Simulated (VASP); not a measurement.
# GaAs (Imm2) in VASP: notebook

Runs on GaAs. Level: PBEsol. Tasks: single point.

All numbers are computed with VASP 6.6.1; they aren't measurements. Logs are shortened: lines on timing, memory, paths and dates and some standing lists are left out, and cuts for length are marked.

**1. Starting point**

It takes space group Imm2 (No. 44, orthorhombic). The conventional cell has a = 4.956 Å, b = 5.263 Å, c = 2.970 Å, α = 90.00°, β = 90.00°, γ = 90.00°. As (site symmetry mm2) has 4 Ga at 2.67 to 2.69 Å and 2 As at 2.97 Å as nearest neighbours. Ga (site symmetry mm2) has 4 As at 2.67 to 2.69 Å and 2 Ga at 2.97 Å as nearest neighbours.

Measurements of this composition are mostly on another form, of space group No. 216.

**2. Single point, PBEsol, spin-orbit coupling, no magnetisation**

INCAR reads:

```
PREC = Accurate
ENCUT = 350
EDIFF = 1E-7
ISMEAR = 0
SIGMA = 0.2
LREAL = F
LASPH = T
NELM = 100
ALGO = Normal
ISIF = 2
LWAVE = F
LCHARG = F
MAGMOM = 0 0 0 0 0 0
LORBIT = 11
LSORBIT = T
GGA_COMPAT = F
GGA = PS
NBANDS = 34
```

KPOINTS reads:

```
regular mesh
0
Gamma
  6 6 6
```

POSCAR reads:

```
GaAs
1.0
   -2.4780500000      2.6317040000      1.4848330000
    2.4780500000     -2.6317040000      1.4848330000
    2.4780500000      2.6317040000     -1.4848330000
As Ga
1 1
Direct
    0.9524160000      0.9524160000      0.0000000000
    0.6020630000      0.1020630000      0.5000000000
```

Potentials or basis: VASP PAW PBE potentials, release 64 (As, Ga_d).

Launch:

```
cat potpaw_PBE.64/As/POTCAR potpaw_PBE.64/Ga_d/POTCAR > POTCAR
mpirun -np 1 vasp_ncl > vasp.out
```

OUTCAR:

```text
PREC = Accurate
   ENCUT = 350
   EDIFF = 1E-7
   ISMEAR = 0
   LREAL = F
   LASPH = T
   NELM = 100
   ISIF = 2
   LORBIT = 11
   LSORBIT = T
   GGA = PS

 Found     75 irreducible k-points:

 Following reciprocal coordinates:
            Coordinates               Weight
  0.000000  0.000000  0.000000      1.000000
  0.166667  0.000000  0.000000      2.000000
 -0.166667  0.000000  0.000000      2.000000
  0.333333 -0.000000  0.000000      2.000000
 -0.333333  0.000000 -0.000000      2.000000
  0.500000  0.000000  0.000000      2.000000
   k-points           NKPTS =     75   k-points in BZ     NKDIM =     75   number of bands    NBANDS=     34
   number of dos      NEDOS =    301   number of ions     NIONS =      2
   total plane-waves  NPLWV =  13824
   dimension x,y,z NGX =    24 NGY =   24 NGZ =   24
   dimension x,y,z NGXF=    48 NGYF=   48 NGZF=   48
   ions per type =               1   1
   NGX,Y,Z   is equivalent  to a cutoff of  10.21, 10.21, 10.21 a.u.
   NGXF,Y,Z  is equivalent  to a cutoff of  20.42, 20.42, 20.42 a.u.
 SYSTEM =  unknown system
   PREC   = accura    normal or accurate (medium, high low for compatibility)
   ISTART =      0    job   : 0-new  1-cont  2-samecut
   ICHARG =      2    charge: 1-file 2-atom 10-const
   ISPIN  =      1    spin polarized calculation?
   LNONCOLLINEAR =      T non collinear calculations
   LSORBIT =      T    spin-orbit coupling
   LASPH  =      T    aspherical Exc in radial PAW
   ENCUT  =  350.0 eV  25.72 Ry    5.07 a.u.   5.96  5.96  5.96*2*pi/ulx,y,z
   NELM   =    100;   NELMIN=  2; NELMDL= -5     # of ELM steps
   EDIFF  = 0.1E-06   stopping-criterion for ELM
   LREAL  =      F    real-space projection
   EDIFFG = 0.1E-05   stopping-criterion for IOM
   NSW    =      0    number of steps for IOM
   IBRION =     -1    ionic relax: 0-MD 1-quasi-New 2-CG
   NFREE  =      0    steps in history (QN), initial steepest desc. (CG)
   ISIF   =      2    stress and relaxation
   ISYM   =      2    0-nonsym 1-usesym 2-fastsym
   POTIM  = 0.5000    time-step for ionic-motion
   TEBEG  =    0.0;   TEEND  =   0.0 temperature during run
   PSTRESS=    0.0 pullay stress
   NELECT =      18.0000    total number of electrons
   NUPDOWN=      -1.0000    fix difference up-down
   EMIN   =  10.00;   EMAX   =-10.00  energy-range for DOS
   EFERMI =   0.00;   METHOD = LEGACY
   ISMEAR =     0;   SIGMA  =   0.20  broadening in eV -4-tet -1-fermi 0-gaus
   EFERMI_NEDOS =   21; number of points for ismear=-14 and -15
   IALGO  =     38    algorithm
   IMIX   =      4    mixing-type and parameters
     AMIX     =   0.40;   BMIX     =  1.00
[... 251 lines left out ...]
  external PRESSURE =     -33.0190154 kB  Pullay stress =       0.0000000 kB

 VOLUME and BASIS-vectors are now :
 -----------------------------------------------------------------------------
  energy-cutoff  :      350.00
  volume of cell :       38.73
      direct lattice vectors                 reciprocal lattice vectors
    -2.478050000  2.631704000  1.484833000     0.000000000  0.189990972  0.336738206
     2.478050000 -2.631704000  1.484833000     0.201771554  0.000000000  0.336738206
     2.478050000  2.631704000 -1.484833000     0.201771554  0.189990972  0.000000000

 POSITION                                       TOTAL-FORCE (eV/Angst)
 -----------------------------------------------------------------------------------
      0.00000      0.00000      2.82836        -0.000000      0.000000     -0.000024
      0.00000      2.63170      0.30309         0.000000     -0.000000      0.000024
 -----------------------------------------------------------------------------------
    total drift:                                0.000001     -0.000001      0.000730

  FREE ENERGIE OF THE ION-ELECTRON SYSTEM (eV)
  ---------------------------------------------------
  free  energy   TOTEN  =        -8.4704645780 eV

  energy  without entropy=       -8.4564344385  energy(sigma->0) =       -8.46344951

 Spin-Orbit-Coupling matrix elements

 Ion:    1  E_soc:     -0.0271456
 l=   1
     0.0000000    -0.0045892    -0.0044930
    -0.0045892     0.0000000    -0.0044739
    -0.0044930    -0.0044739     0.0000000
 l=   2
     0.0000000    -0.0000012     0.0000000    -0.0000011    -0.0000042
    -0.0000012     0.0000000    -0.0000032    -0.0000004    -0.0000014
     0.0000000    -0.0000032     0.0000000    -0.0000042     0.0000000
    -0.0000011    -0.0000004    -0.0000042     0.0000000    -0.0000011
    -0.0000042    -0.0000014     0.0000000    -0.0000011     0.0000000
 l=   3
     0.0000000     0.0000000     0.0000000     0.0000000     0.0000000     0.0000000     0.0000000
     0.0000000     0.0000000     0.0000000     0.0000000     0.0000000     0.0000000     0.0000000
     0.0000000     0.0000000     0.0000000     0.0000000     0.0000000     0.0000000     0.0000000
     0.0000000     0.0000000     0.0000000     0.0000000     0.0000000     0.0000000     0.0000000
     0.0000000     0.0000000     0.0000000     0.0000000     0.0000000     0.0000000     0.0000000
     0.0000000     0.0000000     0.0000000     0.0000000     0.0000000     0.0000000     0.0000000
     0.0000000     0.0000000     0.0000000     0.0000000     0.0000000     0.0000000     0.0000000

 Ion:    2  E_soc:     -0.0104466
 l=   1
     0.0000000    -0.0009143    -0.0009323
    -0.0009143     0.0000000    -0.0009190
    -0.0009323    -0.0009190     0.0000000
 l=   2
     0.0000000    -0.0001688     0.0000000    -0.0001652    -0.0006448
    -0.0001688     0.0000000    -0.0004950    -0.0001652    -0.0001577
     0.0000000    -0.0004950     0.0000000    -0.0004952     0.0000000
    -0.0001652    -0.0001652    -0.0004952     0.0000000    -0.0001658
    -0.0006448    -0.0001577     0.0000000    -0.0001658     0.0000000
 l=   3
     0.0000000     0.0000000     0.0000000     0.0000000     0.0000000     0.0000000     0.0000000
     0.0000000     0.0000000     0.0000000     0.0000000     0.0000000     0.0000000     0.0000000
     0.0000000     0.0000000     0.0000000     0.0000000     0.0000000     0.0000000     0.0000000
     0.0000000     0.0000000     0.0000000     0.0000000     0.0000000     0.0000000     0.0000000
     0.0000000     0.0000000     0.0000000     0.0000000     0.0000000     0.0000000     0.0000000
     0.0000000     0.0000000     0.0000000     0.0000000     0.0000000     0.0000000     0.0000000
     0.0000000     0.0000000     0.0000000     0.0000000     0.0000000     0.0000000     0.0000000

 total charge

# of ion       s       p       d       tot
------------------------------------------
    1        1.285   1.364   0.039   2.688
    2        0.983   0.579   9.972  11.534
--------------------------------------------------
tot          2.268   1.943  10.011  14.222

 magnetization (x)

# of ion       s       p       d       tot
------------------------------------------
    1        0.000   0.000  -0.000  -0.000
    2       -0.000   0.000   0.000  -0.000
--------------------------------------------------
tot         -0.000   0.000  -0.000  -0.000

 magnetization (y)

# of ion       s       p       d       tot
------------------------------------------
    1        0.000   0.000  -0.000  -0.000
    2        0.000   0.000   0.000   0.000
--------------------------------------------------
tot          0.000   0.000  -0.000  -0.000

 magnetization (z)

# of ion       s       p       d       tot
------------------------------------------
    1        0.000  -0.000   0.000  -0.000
    2        0.000   0.000  -0.000   0.000
--------------------------------------------------
tot          0.000   0.000  -0.000  -0.000
```

stdout:

```text
POSCAR found type information on POSCAR AsGa
 POSCAR found :  2 types and       2 ions
 scaLAPACK will be used
 -----------------------------------------------------------------------------
|                                                                             |
|                                                                             |
|     You enforced a specific xc type in the INCAR file but a different       |
|     I HOPE YOU KNOW WHAT YOU ARE DOING!                                     |
|                                                                             |
 -----------------------------------------------------------------------------

 LDA part: xc-table for (Slater+PW92), standard interpolation
 POSCAR, INCAR and KPOINTS ok, starting setup
 FFT: planning ... GRIDC
 FFT: planning ... GRID_SOFT
 FFT: planning ... GRID
 WAVECAR not read
 entering main loop
```

Run time: 39 s. Hardware: 1 thread of Intel Xeon 6975P-C (Granite Rapids), shared host; peak memory 0.23 GiB.

These settings aren't checked as converged: the numbers below hold their error.

Results:

* Free energy: -8.4705 eV
* Pressure: -3.3 GPa
* Valence electrons inside the program's atomic spheres: As 2.69; Ga 11.53

Caveat: the k mesh is coarse (spacing up to 0.41 Å⁻¹), so the values aren't converged; the cutoff is under 1.25 times the usual one of these potentials, so pressure, stress and relaxed cells hold a basis-set (Pulay) error; the PAW data sets were made with another functional, which shifts forces and pressure a little.

**3. Single point, PBEsol, spin-orbit coupling, no magnetisation**

INCAR, as its differences from that of step 2:

```diff
@@ -1,6 +1,6 @@
 PREC = Accurate
-ENCUT = 350
+ENCUT = 600
 EDIFF = 1E-7
 ISMEAR = 0
-SIGMA = 0.2
+SIGMA = 0.02
 LREAL = F
```

KPOINTS reads:

```
regular mesh
0
Gamma
  5 5 5
```

POSCAR is that of step 2.

Potentials or basis: VASP PAW PBE potentials, release 64 (As, Ga_d).

Launch:

```
cat potpaw_PBE.64/As/POTCAR potpaw_PBE.64/Ga_d/POTCAR > POTCAR
mpirun -np 1 vasp_ncl > vasp.out
```

Wall time 60 s (1 thread of Intel Xeon 6975P-C (Granite Rapids), shared host); peak memory 0.36 GiB.

The run converged, but some of its settings lie outside the range that counts as converged, so its numbers aren't taken as properties of the crystal.

Results:

| Quantity | Value |
| --- | --- |
| Free energy | -8.3464 eV |
| Pressure | -3.4 GPa |
| Largest force | 0.022 eV/Å |
| Valence electrons inside the program's atomic spheres | As 2.69; Ga 11.53 |

Caveat: the k mesh is coarse (spacing up to 0.49 Å⁻¹), so the values aren't converged; the PAW data sets were made with another functional, which shifts forces and pressure a little.

**4. Single point, PBEsol, spin-orbit coupling, no magnetisation**

INCAR, as its differences from that of step 3:

```diff
@@ -1,3 +1,3 @@
 PREC = Accurate
-ENCUT = 600
+ENCUT = 500
 EDIFF = 1E-7
```

KPOINTS reads:

```
regular mesh
0
Gamma
  6 6 6
```

POSCAR is that of step 3.

Launch:

```
cat potpaw_PBE.64/As/POTCAR potpaw_PBE.64/Ga_d/POTCAR > POTCAR
mpirun -np 1 vasp_ncl > vasp.out
```

Wall time 79 s (1 thread of Intel Xeon 6975P-C (Granite Rapids), shared host); peak memory 0.33 GiB.

These settings aren't checked as converged: the numbers below hold their error.

Results:

- Free energy: -8.4641 eV
- Pressure: -3.1 GPa
- Largest force: 0.005 eV/Å
- Valence electrons inside the program's atomic spheres: As 2.69; Ga 11.54

Caveat: the k mesh is coarse (spacing up to 0.41 Å⁻¹), so the values aren't converged; the PAW data sets were made with another functional, which shifts forces and pressure a little.

**5. Single point, PBEsol, spin-orbit coupling, no magnetisation**

INCAR, as its differences from that of step 4:

```diff
@@ -1,3 +1,3 @@
 PREC = Accurate
-ENCUT = 500
+ENCUT = 600
 EDIFF = 1E-7
```

KPOINTS is that of step 4.

POSCAR is that of step 4.

Potentials or basis: VASP PAW PBE potentials, release 64 (As, Ga_d).

Launch:

```
cat potpaw_PBE.64/As/POTCAR potpaw_PBE.64/Ga_d/POTCAR > POTCAR
mpirun -np 1 vasp_ncl > vasp.out
```

OUTCAR:

```text
PREC = Accurate
   ENCUT = 600
   EDIFF = 1E-7
   ISMEAR = 0
   LREAL = F
   LASPH = T
   NELM = 100
   ISIF = 2
   LORBIT = 11
   LSORBIT = T
   GGA = PS

 Found     75 irreducible k-points:

 Following reciprocal coordinates:
            Coordinates               Weight
  0.000000  0.000000  0.000000      1.000000
  0.166667  0.000000  0.000000      2.000000
 -0.166667  0.000000  0.000000      2.000000
  0.333333 -0.000000  0.000000      2.000000
 -0.333333  0.000000 -0.000000      2.000000
  0.500000  0.000000  0.000000      2.000000
   k-points           NKPTS =     75   k-points in BZ     NKDIM =     75   number of bands    NBANDS=     34
   number of dos      NEDOS =    301   number of ions     NIONS =      2
   total plane-waves  NPLWV =  32768
   dimension x,y,z NGX =    32 NGY =   32 NGZ =   32
   dimension x,y,z NGXF=    64 NGYF=   64 NGZF=   64
   ions per type =               1   1
   NGX,Y,Z   is equivalent  to a cutoff of  13.61, 13.61, 13.61 a.u.
   NGXF,Y,Z  is equivalent  to a cutoff of  27.23, 27.23, 27.23 a.u.
 SYSTEM =  unknown system
   PREC   = accura    normal or accurate (medium, high low for compatibility)
   ISTART =      0    job   : 0-new  1-cont  2-samecut
   ICHARG =      2    charge: 1-file 2-atom 10-const
   ISPIN  =      1    spin polarized calculation?
[... 315 lines left out ...]
     0.0000000     0.0000000     0.0000000     0.0000000     0.0000000     0.0000000     0.0000000
     0.0000000     0.0000000     0.0000000     0.0000000     0.0000000     0.0000000     0.0000000
     0.0000000     0.0000000     0.0000000     0.0000000     0.0000000     0.0000000     0.0000000
     0.0000000     0.0000000     0.0000000     0.0000000     0.0000000     0.0000000     0.0000000

 Ion:    2  E_soc:     -0.0104176
 l=   1
     0.0000000    -0.0009023    -0.0009245
    -0.0009023     0.0000000    -0.0009241
    -0.0009245    -0.0009241     0.0000000
 l=   2
     0.0000000    -0.0001692     0.0000000    -0.0001654    -0.0006458
    -0.0001692     0.0000000    -0.0004932    -0.0001655    -0.0001562
     0.0000000    -0.0004932     0.0000000    -0.0004977     0.0000000
    -0.0001654    -0.0001655    -0.0004977     0.0000000    -0.0001649
    -0.0006458    -0.0001562     0.0000000    -0.0001649     0.0000000
 l=   3
     0.0000000     0.0000000     0.0000000     0.0000000     0.0000000     0.0000000     0.0000000
     0.0000000     0.0000000     0.0000000     0.0000000     0.0000000     0.0000000     0.0000000
     0.0000000     0.0000000     0.0000000     0.0000000     0.0000000     0.0000000     0.0000000
     0.0000000     0.0000000     0.0000000     0.0000000     0.0000000     0.0000000     0.0000000
     0.0000000     0.0000000     0.0000000     0.0000000     0.0000000     0.0000000     0.0000000
     0.0000000     0.0000000     0.0000000     0.0000000     0.0000000     0.0000000     0.0000000
     0.0000000     0.0000000     0.0000000     0.0000000     0.0000000     0.0000000     0.0000000

 total charge

# of ion       s       p       d       tot
------------------------------------------
    1        1.285   1.364   0.038   2.687
    2        0.983   0.579   9.974  11.535
--------------------------------------------------
tot          2.268   1.942  10.012  14.223

 magnetization (x)

# of ion       s       p       d       tot
------------------------------------------
    1        0.000   0.000  -0.000  -0.000
    2        0.000   0.000  -0.000  -0.000
--------------------------------------------------
tot          0.000   0.000  -0.000  -0.000

 magnetization (y)

# of ion       s       p       d       tot
------------------------------------------
    1        0.000  -0.000   0.000  -0.000
    2       -0.000   0.000   0.000  -0.000
--------------------------------------------------
tot         -0.000  -0.000   0.000  -0.000

 magnetization (z)

# of ion       s       p       d       tot
------------------------------------------
    1        0.000   0.000   0.000   0.000
    2        0.000   0.000  -0.000  -0.000
--------------------------------------------------
tot          0.000   0.000  -0.000   0.000
```

Run time: 98 s. Hardware: 1 thread of Intel Xeon 6975P-C (Granite Rapids), shared host; peak memory 0.42 GiB.

These settings aren't checked as converged: the numbers below hold their error.

Results:

```
Free energy                                           : -8.4641 eV
Pressure                                              : -3.1 GPa
Largest force                                         : 0.005 eV/Å
Valence electrons inside the program's atomic spheres : As 2.69; Ga 11.54
```

Caveat: the k mesh is coarse (spacing up to 0.41 Å⁻¹), so the values aren't converged; the PAW data sets were made with another functional, which shifts forces and pressure a little.
